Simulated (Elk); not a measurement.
**Density of states of Na2S**

```xyz
3
Lattice="0.0000 3.2492 3.2492 3.2492 0.0000 3.2492 3.2492 3.2492 0.0000" Properties=species:S:1:pos:R:3 pbc="T T T"
Na    1.6246    1.6246    1.6246
Na    4.8737    4.8737    4.8737
S     0.0000    0.0000    0.0000
```

The cell is the one relaxed in the Materials Project (mp-648), not relaxed further here; entries there can be hypothetical.

Theory: DFT, PBE, all-electron APW+lo, Dirac cores, scalar-relativistic bands (Elk 11.2.3 with local patches).

Sampling and basis: a Γ-centred 7×7×7 k mesh, Fermi–Dirac smearing of 0.0136 eV, R·Kmax = 8 on the mean sphere radius, lmax = 10, no spin polarisation; Elk's stock basis has no local orbital for empty d or f shells, so empty levels can lie too high; no run of a second program bears this one out, and levels, gaps and moments can depend on Elk's basis and start.

States per eV and cell, averaged over 0.6 eV, from -10.3 to 6.9 eV, with energies (bin centres) from the valence-band top; empty bins are left out. The partial columns, the largest 5 alone, are parts inside the muffin-tin spheres by angular momentum, or the part between the spheres (interstitial), summed over atoms of an element.

```csv
E (eV),total,interstitial,S p,S s,Na s,Na p
-10.1,2.51,0.59,0.00,1.88,0.01,0.02
-9.5,0.95,0.22,0.00,0.72,0.00,0.01
-2.0,0.06,0.03,0.02,0.00,0.00,0.00
-1.4,2.64,1.34,1.12,0.01,0.13,0.04
-0.8,2.71,1.24,1.33,0.01,0.07,0.06
-0.2,4.71,1.94,2.61,0.00,0.02,0.10
0.3,0.26,0.10,0.15,0.00,0.00,0.00
2.7,0.01,0.00,0.00,0.00,0.00,0.00
3.2,0.09,0.06,0.01,0.01,0.01,0.00
3.8,0.29,0.20,0.03,0.02,0.02,0.01
4.4,1.16,0.86,0.11,0.05,0.05,0.05
5.0,1.68,1.25,0.16,0.06,0.08,0.07
5.5,0.26,0.19,0.02,0.01,0.02,0.01
6.1,1.58,1.09,0.13,0.03,0.17,0.05
6.7,1.56,1.07,0.11,0.02,0.19,0.06
```

(1) Which of the resolved shells contributes most in the top eV of the valence band?

## Answers

(1) S p, with 54 % of all states there; Na p follows with 2 %.

Cost: the Elk run behind this (3 atoms in its input) took 43 s (wall time) on one thread (processor not recorded).
